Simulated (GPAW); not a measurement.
Crystal: TiO.

```
Ti O
1.0
     3.03100    0.00000    0.00000
    -1.51550    2.62492    0.00000
     0.00000    0.00000    3.23770
Ti O
1 1
Direct
  0.66667 0.33333 0.00000
  0.00000 0.00000 0.50000
```

Base run:

- Program: GPAW 26.7.0
- Functional: revPBE
- Potentials or basis: the program's PAW data sets (release 1.2.1) made for this functional
- Cutoff: 800 eV
- Basis: pw
- k mesh: 10 × 10 × 8
- Occupations: fermi-dirac, width 0.05 eV
- Spin: no spin polarisation

Its results: pressure -32.0 GPa.

Problem. The run is repeated on the same cell with these changes: functional from revPBE to RPBE. What comes out?

Solution. Pressure -30.9 GPa.

Caveats: the pressure on the cell as given is tens of GPa.

Timing: two timed runs behind this (inputs of 2 atoms) took 42 s of wall time each, on one thread of Arm Neoverse V2. The hosts were shared with other jobs, which can slow a run.
